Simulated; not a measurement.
Wanted: the native input for a run.

| Quantity | Value |
| --- | --- |
| Task | density of states |
| Functional | PBEsol |
| Potentials or basis | all-electron LAPW, scalar-relativistic |
| Cutoff | 281 eV (chosen from the basis error) |
| Basis error allowed | 0.002 eV/atom |
| k mesh | 8 × 8 × 5 |
| Occupations | fermi-dirac, width 0.05 eV |
| Spin | no spin polarisation |
| Hubbard terms | Pt d U = 6 eV |

PtS:

```xyz
4
Lattice="3.4945 0.0000 0.0000 0.0000 3.4945 0.0000 0.0000 0.0000 6.1163" Properties=species:S:1:pos:R:3 pbc="T T T"
Pt    0.0000    1.7472    0.0000
Pt    1.7472    0.0000    3.0581
S     0.0000    0.0000    1.5291
S     0.0000    0.0000    4.5872
```

The cell comes from a database or a generator and needn't be the stable form of this composition.

The input as run:

input.yaml

```yaml
crystal:
  lattice:
    - [3.49446173, 0.0, 0.0]
    - [0.0, 3.49446173, 0.0]
    - [0.0, 0.0, 6.11629389]
  atoms:
    - { symbol: Pt, position: [0.0, 0.5, 0.0] }
    - { symbol: Pt, position: [0.5, 0.0, 0.5] }
    - { symbol: S, position: [0.0, 0.0, 0.25] }
    - { symbol: S, position: [0.0, 0.0, 0.75] }
kpoints:
  mp_grid: { grid: [8, 8, 5] }
scf:
  occupations: { method: fermi_dirac, width: 0.05 }
hamiltonian:
  xc: pbesol
  pseudopotentials: { kind: all_electron, lapw: { basis_error: 0.002 } }
  hubbard:
    sites: [{ species: Pt, l: d, u_eff: 6 }]
    double_counting: fll
    projectors: ortho-atomic
output:
  forces: true
  stress: true
  eigenvalues: true
  dos: { projected: false, de: 0.1, e_range: [-14, 10] }
  hubbard: {}
```

Potentials or basis: all-electron LAPW, scalar-relativistic.

Run with:

```sh
$ dft run input.yaml --threads 2 --pin off --max-ram 8192MiB --backend cpu --events-out ev --progress --plain --runs-dir out
```

Results of the run:

The pressure is -0.5 GPa and the band gap on the k mesh is 1.40 eV, indirect (least direct gap 1.78 eV).

Caveat: U is the effective U less J, on atomic orbitals that reach past the spheres; spin-orbit coupling is left out, which moves the levels of the heavy elements; an odd mesh through Γ misses points on the zone boundary, where band edges often lie.

Run time: 75 s on 2 threads of Intel(R) Xeon(R) Processor @ 2.50GHz (Skylake/Cascade Lake), on a shared host, peak memory 0.72 GiB.
